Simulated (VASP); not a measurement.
# MgB2 (P6/mmm) in VASP: settings compared, part 2 of 2

VASP 6.6.1. Earlier steps stand in the parts before.

## 3. RPA correlation energy, PBE

The input, POSCAR:

```
MgB2
1.0
    3.0850000000      0.0000000000      0.0000000000
   -1.5425000000      2.6716883707      0.0000000000
    0.0000000000      0.0000000000      3.5230000000
Mg B
1 2
Direct
    0.0000000000      0.0000000000      0.0000000000
    0.6666666667      0.3333333333      0.5000000000
    0.3333333333      0.6666666667      0.5000000000
```

The input, INCAR.step1:

```
ALGO     = Normal         # electronic algorithm
EDIFF    = 1E-8           # SCF threshold, eV
ENCUT    = 400            # plane-wave cutoff, eV
GGA      = PE             # functional
ISMEAR   = 0              # smearing method
LASPH    = True           # aspherical terms in the spheres
LCHARG   = False          # write CHGCAR
LREAL    = False          # projectors in reciprocal space
LWAVE    = True           # write WAVECAR
NELM     = 80             # most SCF steps
PREC     = Accurate       # precision mode
SIGMA    = 0.05           # smearing width, eV
```

The input, INCAR.step2:

```
AEXX     = 1.0            # exact-exchange fraction
AGGAC    = 0.0          
ALDAC    = 0.0          
ALGO     = EIGENVAL       # electronic algorithm
EDIFF    = 1E-8           # SCF threshold, eV
ENCUT    = 400            # plane-wave cutoff, eV
GGA      = PE             # functional
ISMEAR   = 0              # smearing method
ISTART   = 1            
LASPH    = True           # aspherical terms in the spheres
LCHARG   = False          # write CHGCAR
LHFCALC  = True           # exact exchange
LREAL    = False          # projectors in reciprocal space
LWAVE    = False          # write WAVECAR
NELM     = 1              # most SCF steps
PREC     = Accurate       # precision mode
PRECFOCK = Fast         
SIGMA    = 0.05           # smearing width, eV
```

The input, INCAR.step3:

```
ALGO     = Exact          # electronic algorithm
EDIFF    = 1E-8           # SCF threshold, eV
ENCUT    = 400            # plane-wave cutoff, eV
GGA      = PE             # functional
ISMEAR   = 0              # smearing method
ISTART   = 1            
LASPH    = True           # aspherical terms in the spheres
LCHARG   = False          # write CHGCAR
LOPTICS  = True           # frequency-dependent dielectric function
LREAL    = False          # projectors in reciprocal space
LWAVE    = True           # write WAVECAR
NBANDS   = 534            # bands
NELM     = 1              # most SCF steps
PREC     = Accurate       # precision mode
SIGMA    = 0.05           # smearing width, eV
```

The input, INCAR.step4:

```
ALGO     = ACFDT          # electronic algorithm
EDIFF    = 1E-8           # SCF threshold, eV
ENCUT    = 400            # plane-wave cutoff, eV
ENCUTGW  = 200            # cutoff of the response function
GGA      = PE             # functional
ISMEAR   = 0              # smearing method
ISTART   = 1            
LASPH    = True           # aspherical terms in the spheres
LCHARG   = False          # write CHGCAR
LREAL    = False          # projectors in reciprocal space
LWAVE    = False          # write WAVECAR
NBANDS   = 534            # bands
NELM     = 80             # most SCF steps
NOMEGA   = 8              # frequency points
PREC     = Accurate       # precision mode
PRECFOCK = Fast         
SIGMA    = 0.05           # smearing width, eV
```

The input, KPOINTS:

```
k-points
0
Gamma
  4 4 3
```

Potentials or basis: VASP PAW PBE potentials, release 64 (Mg_GW, B_GW).

On the command line:

```bash
cat potpaw_PBE.64/Mg_GW/POTCAR potpaw_PBE.64/B_GW/POTCAR > POTCAR
cp INCAR.step1 INCAR
mpirun -np 1 vasp_std > vasp.out
cp INCAR.step2 INCAR
mpirun -np 1 vasp_std > vasp.out
cp INCAR.step3 INCAR
mpirun -np 1 vasp_std > vasp.out
cp INCAR.step4 INCAR
mpirun -np 1 vasp_std > vasp.out
```

OUTCAR:

```text
EDIFF = 1E-8
   ENCUT = 400
   ENCUTGW = 200
   GGA = PE
   ISMEAR = 0
   ISTART = 1
   LASPH = True
   LREAL = False
   NELM = 80
   PREC = Accurate
   PRECFOCK = Fast

 ion  position               nearest neighbor table
   1  0.000  0.000  0.000-
   2  0.667  0.333  0.500-   3 1.78   3 1.78   3 1.78
   3  0.333  0.667  0.500-   2 1.78   2 1.78   2 1.78

  LATTYP: Found a hexagonal cell.
 ALAT       =     3.0850000000
 C/A-ratio  =     1.1419773096

  Lattice vectors:

 A1 = (   3.0850000000,   0.0000000000,   0.0000000000)
 A2 = (  -1.5425000000,   2.6716883707,   0.0000000000)
 A3 = (   0.0000000000,   0.0000000000,   3.5230000000)

Analysis of symmetry for initial positions (statically):
=====================================================================
 Subroutine PRICEL returns:
 Original cell was already a primitive cell.

 Routine SETGRP: Setting up the symmetry group for a
 hexagonal supercell.

 Subroutine GETGRP returns: Found 24 space group operations
 (whereof 24 operations were pure point group operations)
 out of a pool of 24 trial point group operations.

[... 111 lines left out ...]
   NUPDOWN=      -1.0000    fix difference up-down
   EMIN   =  10.00;   EMAX   =-10.00  energy-range for DOS
   EFERMI =   0.00;   METHOD = LEGACY
   ISMEAR =     0;   SIGMA  =   0.05  broadening in eV -4-tet -1-fermi 0-gaus
   EFERMI_NEDOS =   21; number of points for ismear=-14 and -15
   IALGO  =     38    algorithm
   IMIX   =      4    mixing-type and parameters
     AMIX     =   0.40;   BMIX     =  1.00
     AMIX_MAG =   1.60;   BMIX_MAG =  1.00
  volume/ion in A,a.u.               =       9.68        65.32
  Fermi-wavevector in a.u.,A,eV,Ry     =   1.065255  2.013040 15.439462  1.134768
  Thomas-Fermi vector in A             =   2.200801
   LORBIT       =      0    0 simple, 1 ext, 2 COOP (PROOUT), +10 PAW based schemes
   GGA     = PE    functional components
   LHFCALC =     T    Hartree Fock is set to
   PRECFOCK=fast      Normal, Fast or Accurate (Low or Medium for compatibility)
   ENCUT4O =  -1.0   cutoff for four orbital integrals eV
   NKREDX  =     1    reduce k-point grid by
   NKREDY  =     1    reduce k-point grid by
   NKREDZ  =     1    reduce k-point grid by
   AEXX    =    1.0000 exact exchange contribution
   HFSCREEN=    0.0000 screening length (either q_TF or 0.3 A-1)
   HFSCREENC=   0.0000 screening length for correlation (either q_TF or 0.3 A-1)
   ENCUTFOCK=  -1.0 apply spherical cutoff to Coloumb kernel
   IVDW    =     0    specifies the selected vdW correction
   LEPSILON=     F    determine dielectric tensor
   LRPA    =     F    only Hartree local field effects (RPA)
   LRPAFORCE           =     F    calculate RPA forces
   ENCUTGW             = 200.0    cutoff for response function in eV
   ENCUTGWSOFT         = 160.0    soft cutoff for Coulomb kernel in GW response function in eV
   ENCUTLF             =  -1.0    cutoff for local field effects
   NELMGW              =     1    number of iterations in solving QP/BSE equation
   NELMHF              =     1    number of iterations in the inner HF iteration
   NKREDLFX            =     1    NKREDLFY  =   1   NKREDLFZ  =   1
 non-spin polarized calculation
 Gauss-broadening in eV      SIGMA  =   0.05
  energy-cutoff  :      400.00
  volume of cell :       29.04
 maximum number of plane-waves:       534
 NGX is ok and might be reduce to    20
  NGX = 12; NGY = 12; NGZ = 14
   NGX =  9   NGY =  9   NGZ = 11
 maximum number of plane-waves:       201

      cutoff energy     smooth cutoff   RPA   correlation   Hartree contr. to MP2
---------------------------------------------------------------------------------
            200.000           160.000      -12.8255444268      -23.5908054817
            190.476           152.381      -12.7865870648      -23.5498475398
            181.406           145.125      -12.7457340697      -23.5067100863
            172.768           138.214      -12.7009048714      -23.4592013502
            164.541           131.632      -12.6529404684      -23.4081787728
            156.705           125.364      -12.6014897172      -23.3531577494
            149.243           119.394      -12.5468968303      -23.2945302871
            142.136           113.709      -12.4880153670      -23.2310494998
  linear regression
  converged value                          -13.3296412332      -24.1288268339
```

OUTCAR.step2:

```text
AEXX = 1.0
   EDIFF = 1E-8
   ENCUT = 400
   GGA = PE
   ISMEAR = 0
   ISTART = 1
[... 299 lines left out ...]
      0.00000      0.00000      0.00000        -0.000000      0.000000     -0.000000
      1.54250      0.89056      1.76150         0.000000      0.000000      0.000000
     -0.00000      1.78113      1.76150        -0.000000      0.000000     -0.000000
 -----------------------------------------------------------------------------------
    total drift:                                0.000000     -0.000000     -0.000000

  FREE ENERGIE OF THE ION-ELECTRON SYSTEM (eV)
  ---------------------------------------------------
  free  energy   TOTEN  =       -19.2603819065 eV

  energy  without entropy=      -19.2597566659  energy(sigma->0) =      -19.26006929
```

It took 85 s on 1 thread of Intel Xeon Platinum 8375C at 2.90GHz (Ice Lake), shared host; peak memory 0.37 GiB.

What came out:

```
Band gap on the k mesh, mean-field level : none (metal or under the smearing width)
RPA correlation energy                   : -4.443 eV/atom
RPA total energy per cell                : -32.590 eV
RPA correlation energy per cell          : -13.330 eV
```

Levels at points of the mesh, in eV from the Fermi level:
| k point | band 1 | band 2 | band 3 | band 4 | band 5 | band 6 | band 7 | band 8 |
| --- | --- | --- | --- | --- | --- | --- | --- | --- |
| (0.00, 0.00, 0.00) | -12.70 | -3.21 | 0.06 | 0.06 | 1.39 | 6.00 | 6.00 | 7.80 |
| (0.50, 0.00, 0.00) | -8.83 | -8.12 | -2.47 | -0.07 | 2.80 | 3.59 | 5.06 | 6.81 |

Caveat: the k mesh is coarse (spacing up to 0.59 Å⁻¹), so the values aren't converged; the ground state has no gap, which makes the many-body step unreliable.

## 4. For comparison

An earlier run on the cell as given: functional PBEsol; potentials or basis VASP PAW PBE potentials, release 64 (Mg, B); cutoff 520 eV; k mesh 10 × 10 × 8; occupations fermi-dirac, width 0.05 eV; no spin polarisation.

* Pressure: -3.0 GPa
* Band gap on the k mesh: none (metal or under the smearing width)
